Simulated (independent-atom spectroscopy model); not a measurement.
Simulated ion backscattering from a thin film (Rutherford cross sections with L'Ecuyer screening, mean atomic weights, no energy loss or resonances); ideal resolution, and atoms about as light as the ion give no peak. Conditions: 2.3 MeV ⁴He ions, scattering angle 170°.

Q: Every element of the compound shows at least one peak. Which elements are present, and in what ratio?

```
energy (keV)  relative intensity
         834                19.0
        1649                53.5
        1803               100.0
```

In this model the signal per atom, relative to the largest, is 0.0633 for the peak at 834, 0.535 for the peak at 1649, 1.00 for the peak at 1803.

A: TiZnO₃. Assignments: 834 O, 1649 Ti, 1803 Zn. Intensity over signal per atom gives O 19.0/0.0633 ≈ 300, Ti 53.5/0.535 ≈ 100, Zn 100.0/1.00 ≈ 100, in the ratio 3 : 1 : 1.
